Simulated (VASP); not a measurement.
# Settings for SnS₂: self-consistent run

SnS₂, P-3m1 (no. 164), 3 atoms in the cell. PBE; PAW potentials Sn_d, S (PBE set). VASP 6.6.1.

Wanted: levels at the zone centre within 0.05 eV.

What the run is for: levels.

Caution: the series after EDIFF ran at its loose choice, so their scatter is partly unfinished convergence.

Levels at the zone centre: counted from the valence top at that point.

POSCAR:
```
SnS2
1.0
    3.6390000000      0.0000000000      0.0000000000
   -1.8195000000      3.1514664444      0.0000000000
    0.0000000000      0.0000000000      5.8680000000
Sn S
1 2
Direct
    0.0000000000      0.0000000000      0.0000000000
    0.6666666667      0.3333333333      0.7500000000
    0.3333333333      0.6666666667      0.2500000000
```

The series start from Plane-wave cutoff (eV): 340; k-point mesh: 7 × 7 × 4; Precision mode (PREC): Accurate; Electronic threshold (eV): 1e-6; Bands in all (NBANDS): 24; Aspherical gradient terms in the spheres (LASPH): yes; Electronic algorithm: ALGO=Normal; Placing of the Fermi level (EFERMI): EFERMI=MIDGAP; Delay and inner steps: defaults. Each series keeps the choices made before it, and each single choice may use up half of a tolerance.

## Plane-wave cutoff (eV)

| Plane-wave cutoff (eV) | Levels at the zone centre, largest deviation (eV) | SCF iterations | Time (s) |
|---|---|---|---|
| 210 | 0.040 | 14 | 7.3 |
| 260 | 0.004 | 12 | 9.5 |
| 300 | 0.002 | 12 | 7.9 |
| 340 | 0.001 | 12 | 11 |
| 390 | 0.001 | 12 | 11 |
| 460 | 0.000 | 12 | 20 |
| 550 | 0.000 | 12 | 27 |
| 690 (reference) | 0.000 | 12 | 28 |

Chosen: 260, the loosest value from which every tighter one stays within half of the tolerance.

## k-point mesh

| k-point mesh | Levels at the zone centre, largest deviation (eV) | SCF iterations | Time (s) |
|---|---|---|---|
| 2 × 2 × 2 | 0.065 | 12 | 3.5 |
| 3 × 3 × 2 | 0.022 | 12 | 3.3 |
| 4 × 4 × 2 | 0.005 | 12 | 3.6 |
| 5 × 5 × 3 | 0.002 | 12 | 5.8 |
| 6 × 6 × 3 | 0.001 | 12 | 5.3 |
| 7 × 7 × 4 | 0.000 | 12 | 9.5 |
| 9 × 9 × 5 | 0.000 | 12 | 13 |
| 11 × 11 × 6 | 0.000 | 12 | 22 |
| 14 × 14 × 8 (reference) | 0.000 | 12 | 43 |

Chosen: 3 × 3 × 2.

## Precision mode (PREC)

| Precision mode (PREC) | Levels at the zone centre, largest deviation (eV) | SCF iterations | Time (s) |
|---|---|---|---|
| Low | 0.001 | 12 | 2.5 |
| Normal | 0.000 | 12 | 2.5 |
| Accurate (reference) | 0.000 | 12 | 3.3 |

Chosen: Low.

## Electronic threshold (eV)

| Electronic threshold (eV) | Levels at the zone centre, largest deviation (eV) | SCF iterations | Time (s) |
|---|---|---|---|
| 0.001 | 0.001 | 9 | 2.2 |
| 0.0001 | 0.002 | 10 | 2.3 |
| 1e-5 | 0.000 | 12 | 2.4 |
| 1e-6 | 0.000 | 12 | 2.5 |
| 1e-7 | 0.000 | 14 | 2.2 |
| 1e-8 (reference) | 0.000 | 16 | 3.3 |

Chosen: 0.001.

## Bands in all (NBANDS)

| Bands in all (NBANDS) | Levels at the zone centre, largest deviation (eV) | SCF iterations | Time (s) |
|---|---|---|---|
| 14 | 0.001 | 9 | 1.7 |
| 15 | 0.001 | 9 | 1.7 |
| 17 | 0.001 | 9 | 2.0 |
| 19 | 0.001 | 9 | 2.1 |
| 24 | 0.000 | 9 | 2.2 |
| 35 (reference) | 0.000 | 9 | 2.5 |

Chosen: 14.

## Aspherical gradient terms in the spheres (LASPH)

| Aspherical gradient terms in the spheres (LASPH) | Levels at the zone centre, largest deviation (eV) | SCF iterations | Time (s) |
|---|---|---|---|
| yes | 0.000 | 9 | 1.7 |
| no | 0.012 | 9 | 1.1 |

Chosen: yes; no would be accurate enough too and is faster here.

## Electronic algorithm

| Electronic algorithm | Levels at the zone centre, largest deviation (eV) | SCF iterations | Time (s) |
|---|---|---|---|
| ALGO=Normal | 0.000 | 9 | 1.7 |
| ALGO=Fast | 0.000 | 10 | 1.8 |
| ALGO=VeryFast | 0.851 | 17 | 1.8 |
| ALGO=All ISEARCH=1 | 0.002 | 12 | 3.1 |
| ALGO=All ISEARCH=0 | 0.002 | 12 | 2.7 |
| ALGO=Damped TIME=0.4 | 0.002 | 16 | 2.4 |
| ALGO=Damped TIME=0.1 | 0.002 | 24 | 3.7 |

Chosen: ALGO=Normal; no other choice that stays within half of the tolerance saves 30 % of the time.

All of these runs have EDIFF = 0.001, as chosen above, so part of the differences may be unfinished self-consistency or another electronic state.

## Placing of the Fermi level (EFERMI)

| Placing of the Fermi level (EFERMI) | Levels at the zone centre, largest deviation (eV) | SCF iterations | Time (s) |
|---|---|---|---|
| EFERMI=MIDGAP | 0.000 | 9 | 1.7 |
| EFERMI=LEGACY | 0.000 | 9 | 1.6 |

Chosen: EFERMI=MIDGAP.

## Delay and inner steps

| Delay and inner steps | Levels at the zone centre, largest deviation (eV) | SCF iterations | Time (s) |
|---|---|---|---|
| defaults | 0.000 | 9 | 1.7 |
| NELMDL=-2 | 0.010 | 8 | 1.5 |
| NELMDL=-8 | 0.000 | 12 | 1.5 |
| NELMDL=-12 | 0.000 | 16 | 1.6 |
| NRMM=2 | 0.002 | 10 | 1.5 |
| NRMM=6 | 0.000 | 9 | 2.0 |
| WEIMIN=0.001 | 0.000 | 9 | 1.6 |

Chosen: defaults.

## All choices together

| Input | Levels at the zone centre, largest deviation (eV) | Time (s) |
|---|---|---|
| the program's defaults (naive) | – | 1.2 |
| chosen settings | 0.025 | 1.7 |
| reference settings throughout | 0.000 | 277 |

The tolerance is met.

Values of the reference run: Levels at the zone centre: -0.3634, 0, 2.008 eV from the valence top at Gamma.

## The input

INCAR:
```
SYSTEM = SnS2
GGA = PE
ISMEAR = 0
SIGMA = 0.03
LWAVE = .FALSE.
LCHARG = .FALSE.
ISIF = 2
PREC = Low
LASPH = .TRUE.
LREAL = .FALSE.
ALGO = Normal
EDIFF = 0.001
NELM = 120
GGA_COMPAT = .FALSE.
ENCUT = 260
EFERMI = MIDGAP
NBANDS = 14
```

KPOINTS:
```
Automatic mesh
0
Gamma
  3 3 2
  0 0 0
```

Commands:
```
cat potpaw_PBE.64/Sn_d/POTCAR potpaw_PBE.64/S/POTCAR > POTCAR
mpirun -np 1 vasp_std > vasp.out
```

The chosen input took VASP 6.6.1 1.7 s on 1 core (Intel Xeon 6975P-C (Granite Rapids)), a shared host.

## An input that fails: mixing far too strong

VASP's message: ERROR FEXCP: supplied Exchange-correletion table is too small, maximal index : 4385.

Changes against the starting input:
```
- NELM = 120
+ NELM = 58
+ IMIX = 1
+ AMIX = 2.0
+ BMIX = 0.0001
```
